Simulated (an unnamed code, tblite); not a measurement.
# MgGeP₂ with GFN2-xTB from a Python script

These are simulated results from tblite 0.8.0, not measurements. The cell began as a database structure and was relaxed with r2SCAN in plane waves (unnamed code). It may be hypothetical. All runs are without spin polarisation.

It is tetragonal, I-42d (No. 122); conventional cell a = 5.761 Å, c = 10.630 Å, 22.05 Å³ an atom. Mg has 4 P at 2.54 Å; Ge has 4 P at 2.33 Å; P has 2 Ge at 2.33 Å and 2 Mg at 2.54 Å.

tblite solves periodic systems at the zone centre alone, so the script builds a cluster of 2×2×1 conventional cells (64 atoms), which folds in a coarse mesh of k points.

run.py reads:

```python
import json
from ase import Atoms
from ase.build import make_supercell
from ase.units import Bohr, GPa, Hartree
from tblite.interface import Calculator

atoms = Atoms(['Mg', 'Mg', 'Ge', 'Ge', 'P', 'P', 'P', 'P'],
              cell=[[-2.88063507, 2.88063507, 5.3148108], [2.88063507, -2.88063507, 5.3148108], [2.88063507, 2.88063507, -5.3148108]],
              scaled_positions=[[0.5, 0.5, 0.0], [0.25, 0.75, 0.5], [0.0, 0.0, 0.0], [0.75, 0.25, 0.5], [0.875, 0.905354216, 0.530354216], [0.375, 0.344645784, 0.469645784], [0.094645784, 0.625, 0.969645784], [0.655354216, 0.125, 0.030354216]],
              pbc=True)
cluster = make_supercell(atoms, [[0, 2, 2], [2, 0, 2], [1, 1, 0]])
calc = Calculator('GFN2-xTB', cluster.numbers, cluster.positions / Bohr, lattice=cluster.cell[:] / Bohr, periodic=cluster.pbc)
calc.set('temperature', 0.02 / Hartree)
calc.set('max-iter', 150)
res = calc.singlepoint()
levels = res.get('orbital-energies') * Hartree
nv = round(res.get('orbital-occupations').sum() / 2)
cells = len(cluster) // len(atoms)
out = {'energy_per_cell': res.get('energy') * Hartree / cells, 'homo': levels[nv - 1], 'lumo': levels[nv],
       'stress': (-res.get('virial') * Hartree / cluster.get_volume() / GPa).tolist(), 'charges': res.get('charges')[:len(atoms)].tolist(), 'electrons': 2 * nv / cells}
json.dump(out, open('results.json', 'w'))
for key, value in out.items():
    print(key, value)
```

Command: `python run.py`.

The log:

```
------------------------------------------------------------
  cycle        total energy    energy error   density error
------------------------------------------------------------
      1     -117.4588020907  -1.1789576E+02   4.0547441E-01
      2     -119.2009093538  -1.7421073E+00   2.8338648E-01
      3     -102.0914994845   1.7109410E+01   3.4792983E-01
      4     -116.8231028888  -1.4731603E+01   1.4880652E-01
      5     -121.7665595095  -4.9434566E+00   8.3035347E-02
      6     -122.3329516671  -5.6639216E-01   4.2818852E-02
      7     -122.3148121379   1.8139529E-02   4.1627394E-02
      8     -122.4387307348  -1.2391860E-01   2.7799150E-02
      9     -122.4281582255   1.0572509E-02   3.0045052E-02
     10     -122.4783290373  -5.0170812E-02   1.4290824E-02
     11     -122.4861321265  -7.8030893E-03   1.0337453E-02
     12     -122.4888683061  -2.7361796E-03   8.7795305E-03
     13     -122.4896908668  -8.2256075E-04   8.2451763E-03
     14     -122.4956427861  -5.9519193E-03   1.5164982E-03
     15     -122.4957153355  -7.2549357E-05   1.4608690E-03
     16     -122.4958143661  -9.9030649E-05   9.0426731E-04
     17     -122.4958539077  -3.9541550E-05   5.4649023E-04
     18     -122.4958587394  -4.8317337E-06   4.8876979E-04
     19     -122.4958648812  -6.1418356E-06   4.0128314E-04
     20     -122.4958748520  -9.9707844E-06   1.8827363E-04
     21     -122.4958773056  -2.4536381E-06   7.0399888E-05
     22     -122.4958776757  -3.7008355E-07   1.6306646E-05
------------------------------------------------------------

energy_per_cell -416.6603267285017
homo -10.364196304597105
lumo -8.651927084227735
stress [[0.22401446497746258, -6.803358471220528e-06, -9.00171604887024e-06], [-6.803358471123274e-06, 0.22402096267511262, -8.238767389776173e-06], [-9.00171604895314e-06, -8.23876738997996e-06, -0.8180043174677891]]
charges [0.4761186687880104, 0.47612285046313363, 0.3183649270460503, 0.31830452538237264, -0.397281488737806, -0.3973337984329413, -0.39723158864029845, -0.3972381525108452]
electrons 32.0
```

The cycle table is in hartree for the whole cluster, and the lines after it are in eV (the energy for one cell). The printed stress is in GPa and positive in compression, and the pressure is its mean diagonal.

GFN2-xTB gives a gap of 1.71 eV. On the same cell, plane-wave PBE (unnamed code, 6×6×6 k points and the special points) gives a gap of 1.48 eV and r2SCAN a gap of 1.74 eV; on shared hosts these took about 31 and 62 core-seconds on the 8-atom cell. Semilocal gaps usually lie below measured ones. xTB was fitted to molecules, so gaps, charges and pressures of solids can be far off, and the gap also depends on the size of the cluster.

The same script was run on cells scaled at fixed shape and fractional coordinates:

| volume (Å³/atom) | energy (meV/atom) | pressure (GPa, positive in compression) | gap (eV) |
| --- | --- | --- | --- |
| 19.41 | 61.6 | 8.67 | 2.29 |
| 20.73 | 12.9 | 3.45 | 2.12 |
| 22.05 | 0.0 | -0.12 | 1.71 |
| 23.37 | 12.2 | -2.76 | 1.13 |
| 24.70 | 42.7 | -4.58 | 0.65 |

A Birch-Murnaghan fit puts the minimum at 22.00 Å³/atom, 0.2 % below the given cell, with a bulk modulus of 51.2 GPa at fixed shape.

xTB was fitted mostly to molecules, and a small cluster samples few k points, so gaps, pressures and kinks along a curve can be far from a solid's.

The runs are scalar-relativistic, without spin-orbit coupling.
